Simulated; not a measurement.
ReSe2:

```
CELL_PARAMETERS angstrom
6.60650 0.00000 0.00000
-3.25054 5.88107 0.00000
-1.73319 -1.20207 6.38798
ATOMIC_POSITIONS crystal
Re 0.25260 0.69730 0.50570
Re 0.74740 0.30270 0.49430
Re 0.69620 0.69800 0.50630
Re 0.30380 0.30200 0.49370
Se 0.01070 0.87790 0.29110
Se 0.98930 0.12210 0.70890
Se 0.01700 0.63800 0.77800
Se 0.98300 0.36200 0.22200
Se 0.51250 0.64000 0.77720
Se 0.48750 0.36000 0.22280
Se 0.51070 0.87790 0.29110
Se 0.48930 0.12210 0.70890
```

| Quantity | Value |
| --- | --- |
| Program | unnamed code |
| Task | relaxation of cell and atoms |
| Functional | PBEsol |
| Dispersion | D4 |
| Potentials or basis | built-in PAW |
| Cutoff | 420 eV (not typed: the program's choice for these potentials) |
| k mesh | 5 × 5 × 4 |
| Occupations | fermi-dirac, width 0.05 eV |
| Spin | no spin polarisation |

At the start: volume 20.68 Å³/atom.

Task: Where does the relaxation end?

Result: It ends after 8 steps and the volume is 19.78 Å³/atom (-4.4 %); space group P-1 (No. 2, to 0.05 Å).

The path:
| step | energy change (eV) | largest force (eV/Å) | volume (Å³) |
| --- | --- | --- | --- |
| 1 | 0.0000 | 2.5674 | 248.19 |
| 2 | -1.0750 | 1.2090 | 237.95 |
| 3 | -1.2206 | 0.1795 | 239.15 |
| 4 | -1.2321 | 0.1509 | 237.35 |
| 5 | -1.2355 | 0.0575 | 237.39 |
| 6 | -1.2367 | 0.0181 | 237.17 |
| 7 | -1.2367 | 0.0032 | 237.30 |
| 8 | -1.2338 | 0.0030 | 237.30 |

Final structure:
```yaml
crystal:
  lattice:
    - [6.54542, -0.06700, 0.06099]
    - [-3.28013, 5.86456, -0.25270]
    - [-1.64600, -1.41628, 6.25684]
  atoms:
    - { symbol: Re, position: [0.25198, 0.68359, 0.50951] }
    - { symbol: Re, position: [0.74802, 0.31641, 0.49049] }
    - { symbol: Re, position: [0.69769, 0.70982, 0.50287] }
    - { symbol: Re, position: [0.30231, 0.29018, 0.49713] }
    - { symbol: Se, position: [0.01049, 0.84582, 0.30049] }
    - { symbol: Se, position: [0.98951, 0.15418, 0.69951] }
    - { symbol: Se, position: [0.02680, 0.68630, 0.76931] }
    - { symbol: Se, position: [0.97320, 0.31370, 0.23069] }
    - { symbol: Se, position: [0.53089, 0.64440, 0.80320] }
    - { symbol: Se, position: [0.46911, 0.35560, 0.19680] }
    - { symbol: Se, position: [0.49315, 0.87303, 0.27207] }
    - { symbol: Se, position: [0.50685, 0.12697, 0.72793] }
```

Caveat: the plane-wave basis is chosen anew once the cell has moved, so the energies of steps on either side of that aren't comparable; the PAW data sets come from PBE, with cores solved anew for the run's functional, which leaves a small shift of forces and pressure.

The PBEsol+D4 cell relaxation behind this (12 atoms in its input) needed 5.2 min of wall time on 4 threads of Intel Xeon at 2.5 GHz (Skylake/Cascade Lake), with a peak memory of 1.5 GiB. Command: `dft run input.yaml --threads 4 --pin off --max-ram 11264MiB --backend cpu --events-out ev --progress --plain --runs-dir out`. The host was shared, so the time is rough. The program was a development build.
